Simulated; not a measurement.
# LaP (Fm-3m): equation of state

Aim: energy against volume of LaP in PBE, for its equilibrium volume and stiffness.

All numbers are computed with an electronic-structure code; they aren't measurements. Logs are shortened: lines on timing, memory, paths and dates and some standing lists are left out, and cuts for length are marked.

## 1. The structure

Symmetry: Fm-3m, No. 225, cubic system. Conventional cell: a = 6.025 Å, b = 6.025 Å, c = 6.025 Å, α = 90.00°, β = 90.00°, γ = 90.00°. La (site symmetry m-3m) has 6 P at 3.01 Å as nearest neighbours. P (site symmetry m-3m) is surrounded by 6 La at 3.01 Å.

## 2. Single point, PBE, 25.70 Å³/atom (volume scaled by 0.94)

input.yaml

```yaml
crystal:
  lattice:
    - [0.0, 2.9510031525, 2.9510031525]
    - [2.9510031525, 0.0, 2.9510031525]
    - [2.9510031525, 2.9510031525, 0.0]
  atoms:
    - { symbol: La, position: [0.0, 0.0, 0.0] }
    - { symbol: P, position: [0.5, 0.5, 0.5] }
hamiltonian:
  xc: pbe
  pseudopotentials: { kind: paw }
kpoints:
  mp_grid: { grid: [8, 8, 8] }
scf:
  occupations: { method: fermi_dirac, width: 0.05 }
output:
  forces: true
  stress: true
  eigenvalues: true
  write_density: true
  write_potential: true
  elf: true
  volumetric_format: npy
```

Potentials or basis: built-in PAW.

The run is started by

```console
$ dft run input.yaml --threads 2 --pin off --max-ram 5120MiB --backend cpu --events-out ev --progress --plain --runs-dir out
```

Output:

```text
Warning: RAYON_NUM_THREADS=2 ignored (pool sized by the plan → 2); use --threads N
Engine: dft, aarch64-unknown-linux-gnu
Pseudopotentials: kind: paw
Pseudopotential: La, paw, valence charge 11, recommended cutoff 420 eV (normal), La.paw
Pseudopotential: P, paw, valence charge 5, recommended cutoff 420 eV (normal), P.paw
Functional definition: PBE
  parameter kappa = 0.804
  parameter beta = 0.06672455060314922
  exchange = pbe_x(kappa = kappa, mu = beta*pi^2/3)
  correlation = pbe_c(beta = beta)
Crystal: 2 atoms, lattice volume = 51.397 Å³
Basis set: ecut = 420 eV, 965 PW (Γ), exchange–correlation on 60×60×60 points (8 copies of the dense FFT grid, shifted against one another)
Bands: 12, of which v1, the nominal top of the filled ones, is band 8 counted from 1 (7 counted from 0)
Symmetry: 48 space group operations
Space group: Fm-3m (ITA 225), of the structure as read, at distance tolerance 3.7e-5 Å
k-points: 29 of 512
Non-local potential: La, projectors of the file, l = 0: 3, l = 1: 2, l = 2: 2, l = 3: 3
Non-local potential: P, projectors of the file, l = 0: 2, l = 1: 2, l = 2: 2
PAW form: soft (Blöchl's): semilocal exchange-correlation on the pseudo side does not see the compensation charge
PAW one-centre angular grid: La, 590 points (default); XC on 64 Gauss nodes
PAW one-centre angular grid: P, 110 points (default); XC on 64 Gauss nodes
Initial density: superposition of atomic densities (neutral atoms: chi_scale 0, normalization atom), corrected by the library's trained network
Initial wavefunctions: pseudopotential atomic-orbital guess
Functional: x = pbe(κ = 0.804, μ = 0.2195149727645171), c = pbe(β = 0.06672455060314922)
SCF iter   1: F=—  HF=-7008.884295 eV  |F-HF|=—  |Δ(HF+E_count)|=         —  Δρ=1.13e-3  dr2=1.09e-3  ethr=1.77e-3  ⟨swp⟩=5.3  Hψ=1903  notcnv=0
preconditioner: auto → none  [insulator: Δε(μ)=0.126 eV  Ē_g=11.052 eV  σ=0.050 eV  W_gap=0.50  n_scr=14 (ndim 8)  ℏωp=19.4 eV  f_vac=0.000  D(μ)=0.40/eV (n_scr^D=0)  ε∞_Penn≈4.1]
SCF iter   2: F=—  HF=-7008.882931 eV  |F-HF|=—  |Δ(HF+E_count)|=   1.36e-3  Δρ=5.56e-4  dr2=2.37e-4  ethr=6.83e-6  ⟨swp⟩=2.3  Hψ=935  notcnv=0
SCF iter   3: F=—  HF=-7008.882890 eV  |F-HF|=—  |Δ(HF+E_count)|=   4.17e-5  Δρ=2.55e-4  dr2=8.79e-6  ethr=1.48e-6  ⟨swp⟩=2.1  Hψ=493  notcnv=0
SCF iter   4: F=—  HF=-7008.882898 eV  |F-HF|=—  |Δ(HF+E_count)|=   8.77e-6  Δρ=9.47e-5  dr2=1.31e-6  ethr=5.49e-8  ⟨swp⟩=2.6  Hψ=604  notcnv=0
iter 5 did not close the SCF: its close was put off for the readings that it lacked (scf_convergence_deferred on its scf_iter line)
SCF iter   5: F=-7008.882902 eV  HF=-7008.882902 eV  |F-HF|=1.43e-8  |Δ(HF+E_count)|=   3.29e-6  Δρ=7.22e-6  dr2=1.45e-8  ethr=8.21e-9  ⟨swp⟩=2.0  Hψ=555  notcnv=0
SCF iter   6: F=-7008.882902 eV  HF=-7008.882902 eV  |F-HF|=1.10e-10  |Δ(HF+E_count)|=   1.46e-8  Δρ=1.48e-6  dr2=5.11e-10  ethr=9.09e-11  ⟨swp⟩=8.9  Hψ=2906  notcnv=0
SCF 1 converged in 6 iterations: F = -7008.882902 eV  dr2 = 5.11e-10
SCF converged after 6 iterations
Free energy (F): -7008.882902 eV
Harris-Foulkes:  -7008.882902 eV  (|F-HF|=1.10e-10)
Internal energy: -7008.879558 eV  (E = F + TS)
E sigma→0 (E₀):  -7008.881230 eV
Entropy (-TS):   -0.003344 eV (-1.672 meV/atom)
Fermi energy:    9.709105 eV
--- Per-component energies (eV) ---
  E_band       = -24.462976
  E_kinetic    = 264.368896
  E_local      = -367.006808  (includes V_loc(G=0)·N_el)
  E_nonlocal   = 130.022440
  E_hartree    = 114.894759
  E_xc         = -202.259335
  E_vxc        = -210.151600  (∫ρ·V_xc dr)
  E_paw        = -5986.085301  (= ΣΔE_a)
  E_vpaw       = -71.485158  (= ΣTr[D̂ρ^β])
  E_aug_tail   = 0.000003  (compensation charges beyond the density's cutoff)
  E_ewald      = -962.814212
  E_smearing   = -0.003344  (= −TS)
  E_closure    = -0.000000  (closes the sum)
  Σ components = -7008.882902   (vs F -7008.882902, Δ=0.00e0)
--- Forces (eV/Å), atoms counted from 1 ---
  atom   1  La    -0.00000000     0.00000000     0.00000000
  atom   2  P      0.00000000    -0.00000000    -0.00000000
  max |Σ_I F_I| component: 4.77e-30 eV/Å
--- Stress (GPa, compression-positive) ---
        6.316237       0.000000       0.000000
        0.000000       6.316237       0.000000
        0.000000       0.000000       6.316237
  P = ⅓ Tr σ = 6.3162 GPa (63.162 kbar)
--- Band table (eV; the first three rows and the last of 29) ---
  k-point 0: bands = ["-21.8002", "-5.3148", "-5.3148", "-5.3148", "0.4193", "9.8116", "9.8116", "9.8116", "11.4992", "11.4992", "11.4992", "12.4228"]
  k-point 1: bands = ["-21.7906", "-5.4644", "-5.3240", "-5.3240", "0.6675", "9.1162", "9.3459", "9.3459", "11.5163", "11.7270", "11.7270", "12.7175"]
  k-point 2: bands = ["-21.7673", "-5.7911", "-5.3460", "-5.3460", "1.2602", "7.9088", "8.6123", "8.6123", "11.6781", "12.2235", "12.2235", "12.9372"]
  k-point 28: bands = ["-21.7132", "-5.7585", "-5.7585", "-5.6425", "1.2681", "7.9516", "8.7872", "8.7872", "12.0197", "12.0197", "12.9336", "12.9336"]
```

Wall time 1 s (2 threads of Arm Neoverse V1, shared host); peak memory 0.32 GiB.

Results:

| Property | Result |
| --- | --- |
| Free energy | -7008.8829 eV |
| Pressure | 6.3 GPa |
| Band gap on the k mesh | none (metal or under the smearing width) |

## 3. Single point, PBE, 26.25 Å³/atom (volume scaled by 0.96)

input.yaml

```yaml
crystal:
  lattice:
    - [0.0, 2.9717855496, 2.9717855496]
    - [2.9717855496, 0.0, 2.9717855496]
    - [2.9717855496, 2.9717855496, 0.0]
  atoms:
    - { symbol: La, position: [0.0, 0.0, 0.0] }
    - { symbol: P, position: [0.5, 0.5, 0.5] }
hamiltonian:
  xc: pbe
  pseudopotentials: { kind: paw }
kpoints:
  mp_grid: { grid: [8, 8, 8] }
scf:
  occupations: { method: fermi_dirac, width: 0.05 }
output:
  forces: true
  stress: true
  eigenvalues: true
```

Potentials or basis: built-in PAW.

The run is started by

```console
$ dft run input.yaml --threads 2 --pin off --max-ram 5120MiB --backend cpu --events-out ev --progress --plain --runs-dir out
```

Run time: 0.83 s. Hardware: 2 threads of Arm Neoverse V1, shared host; peak memory 0.32 GiB.

It converged, with:

| Item | Value |
| --- | --- |
| Free energy | -7008.9193 eV |
| Pressure | 4.4 GPa |
| Band gap on the k mesh | none (metal or under the smearing width) |

## 4. Single point, PBE, 26.79 Å³/atom (volume scaled by 0.98)

input.yaml, as its differences from that of step 3:

```diff
@@ -2,5 +2,5 @@
   lattice:
-    - [0.0, 2.9717855496, 2.9717855496]
-    - [2.9717855496, 0.0, 2.9717855496]
-    - [2.9717855496, 2.9717855496, 0.0]
+    - [0.0, 2.99228127, 2.99228127]
+    - [2.99228127, 0.0, 2.99228127]
+    - [2.99228127, 2.99228127, 0.0]
   atoms:
@@ -19 +19,5 @@
   eigenvalues: true
+  write_density: true
+  write_potential: true
+  elf: true
+  volumetric_format: npy
```

The run is started by

```console
$ dft run input.yaml --threads 2 --pin off --max-ram 5120MiB --backend cpu --events-out ev --progress --plain --runs-dir out
```

Run time: 1.1 s. Hardware: 2 threads of Arm Neoverse V1, shared host; peak memory 0.32 GiB.

It converged, with:

```
Free energy            : -7008.9433 eV
Pressure               : 2.6 GPa
Band gap on the k mesh : none (metal or under the smearing width)
```

## 5. Single point, PBE, 27.34 Å³/atom

input.yaml

```yaml
crystal:
  lattice:
    - [0.0, 3.0125, 3.0125]
    - [3.0125, 0.0, 3.0125]
    - [3.0125, 3.0125, 0.0]
  atoms:
    - { symbol: La, position: [0.0, 0.0, 0.0] }
    - { symbol: P, position: [0.5, 0.5, 0.5] }
hamiltonian:
  xc: pbe
  pseudopotentials: { kind: paw }
kpoints:
  mp_grid: { grid: [8, 8, 8] }
scf:
  occupations: { method: fermi_dirac, width: 0.05 }
output:
  forces: true
  stress: true
  eigenvalues: true
```

The run is started by

```console
$ dft run input.yaml --threads 2 --pin off --max-ram 5120MiB --backend cpu --events-out ev --progress --plain --runs-dir out
```

Run time: 0.84 s. Hardware: 2 threads of Arm Neoverse V1, shared host; peak memory 0.32 GiB.

Results (log left out):

```
Free energy            : -7008.9558 eV
Pressure               : 1.0 GPa
Band gap on the k mesh : none (metal or under the smearing width)
```

## 6. Single point, PBE, 27.89 Å³/atom (volume scaled by 1.02)

input.yaml, as its differences from that of step 5:

```diff
@@ -2,5 +2,5 @@
   lattice:
-    - [0.0, 3.0125, 3.0125]
-    - [3.0125, 0.0, 3.0125]
-    - [3.0125, 3.0125, 0.0]
+    - [0.0, 3.0324509125, 3.0324509125]
+    - [3.0324509125, 0.0, 3.0324509125]
+    - [3.0324509125, 3.0324509125, 0.0]
   atoms:
```

Potentials or basis: built-in PAW.

The run is started by

```console
$ dft run input.yaml --threads 2 --pin off --max-ram 5120MiB --backend cpu --events-out ev --progress --plain --runs-dir out
```

Wall time 0.85 s (2 threads of Arm Neoverse V1, shared host); peak memory 0.32 GiB.

Results (log left out):

```yaml
Free_energy: -7008.9579 eV
Pressure: -0.4 GPa
Band_gap_on_the_k_mesh: none (metal or under the smearing width)
```

## 7. Single point, PBE, 28.43 Å³/atom (volume scaled by 1.04)

input.yaml, as its differences from that of step 6:

```diff
@@ -2,5 +2,5 @@
   lattice:
-    - [0.0, 3.0324509125, 3.0324509125]
-    - [3.0324509125, 0.0, 3.0324509125]
-    - [3.0324509125, 3.0324509125, 0.0]
+    - [0.0, 3.052142704, 3.052142704]
+    - [3.052142704, 0.0, 3.052142704]
+    - [3.052142704, 3.052142704, 0.0]
   atoms:
```

The run is started by

```console
$ dft run input.yaml --threads 2 --pin off --max-ram 5120MiB --backend cpu --events-out ev --progress --plain --runs-dir out
```

It took 0.84 s on 2 threads of Arm Neoverse V1, shared host; peak memory 0.32 GiB.

The run converged. Its results:

| Property | Result |
| --- | --- |
| Free energy | -7008.9505 eV |
| Pressure | -1.7 GPa |
| Band gap on the k mesh | none (metal or under the smearing width) |

## 8. Single point, PBE, 28.98 Å³/atom (volume scaled by 1.06)

input.yaml, as its differences from that of step 7:

```diff
@@ -2,5 +2,5 @@
   lattice:
-    - [0.0, 3.052142704, 3.052142704]
-    - [3.052142704, 0.0, 3.052142704]
-    - [3.052142704, 3.052142704, 0.0]
+    - [0.0, 3.0715836275, 3.0715836275]
+    - [3.0715836275, 0.0, 3.0715836275]
+    - [3.0715836275, 3.0715836275, 0.0]
   atoms:
```

The run is started by

```console
$ dft run input.yaml --threads 2 --pin off --max-ram 5120MiB --backend cpu --events-out ev --progress --plain --runs-dir out
```

It took 0.85 s on 2 threads of Arm Neoverse V1, shared host; peak memory 0.33 GiB.

It converged, with:

| Quantity | Value |
| --- | --- |
| Free energy | -7008.9346 eV |
| Pressure | -2.9 GPa |
| Band gap on the k mesh | none (metal or under the smearing width) |

## 9. Equation of state, PBE

Potentials or basis: built-in PAW.

This step only gathers the single runs of the series.

What came out:

```
Equilibrium volume                      : 27.73 Å³/atom
Bulk modulus                            : 72 GPa
Pressure derivative of the bulk modulus : 3.8
```

Energy against volume, from the lowest point:
```tsv
volume (Å³/atom)	energy (meV/atom)
25.699	37.48
26.245	19.26
26.792	7.30
27.339	1.05
27.886	0.00
28.432	3.67
28.979	11.62
```

The run has no spin-orbit coupling, so splittings on La are missing. PBE usually gives volumes a little too large and moduli too small.
